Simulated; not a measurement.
Level of theory: DFT PBE, scalar-relativistic, plane waves, PAW. Cutoff 420 eV, Γ-centred meshes of about 0.25 Å⁻¹ or finer for metals and 0.3 Å⁻¹ for insulators (2π included), Gaussian smearing. No spin polarisation.

All energies are static (0 K, no zero-point motion).

Two relaxed structures of LiPS3:

A.

```
CELL_PARAMETERS angstrom
3.40497 1.96586 3.59999
-3.40497 1.96586 3.59999
0.00000 -3.93172 3.59999
ATOMIC_POSITIONS crystal
Li 0.93629 0.93629 0.93629
P 0.45120 0.45120 0.45120
S 0.60497 0.10746 0.60497
S 0.60497 0.60497 0.10746
S 0.10746 0.60497 0.60497
```

B.

```
CELL_PARAMETERS angstrom
2.90764 -5.03777 0.00000
2.90764 5.03777 0.00000
-1.87569 0.00000 6.08911
ATOMIC_POSITIONS crystal
Li 0.15862 0.84138 0.50000
Li 0.84138 0.15862 0.50000
P 0.33342 0.66658 0.00000
P 0.66658 0.33342 0.00000
S 0.30369 0.30369 0.78925
S 0.69630 0.69630 0.21075
S 0.56629 0.93861 0.78556
S 0.06139 0.43371 0.21444
S 0.43371 0.06139 0.21444
S 0.93861 0.56629 0.78556
```

Question: Which would you expect to be lower, and how large is the difference?

Answer: B is lower, by 25 meV/atom. A has space group R3m (No. 160), 28.9 Å³/atom and a gap of 0.71 eV on its mesh; B has space group C2/m (No. 12), 17.8 Å³/atom and a gap of 0.57 eV. Counting S atoms around Li and P (those within 1.25 times the shortest such distance or 1.15 times the sum of covalent radii), A has Li 3, P 3 and B has Li 6, P 6. Both come from trial cells of a structure search. A cell as deposited in COD, relaxed alike to C2/m, lies 218 meV/atom below the lower of the two.

No dispersion correction is applied, so the spacing and binding between layers, chains or molecules are poorly described (R3m), and this can change margins and order among such cells. Kohn–Sham gaps at this level usually fall short of measured ones. Cells relaxed within their symmetry can be saddle points.

Time and hardware: 3 of the runs behind this (PBE cell relaxation; inputs of 5 to 10 atoms) took 28 s to 3.2 min of wall time each, on one thread of Arm Neoverse V2. Launch command: `dft run input.yaml --threads 1 --pin off --max-ram 2560MiB --backend cpu --events-out ev --progress --plain --runs-dir out`. The hosts were shared, and the program was a development build.
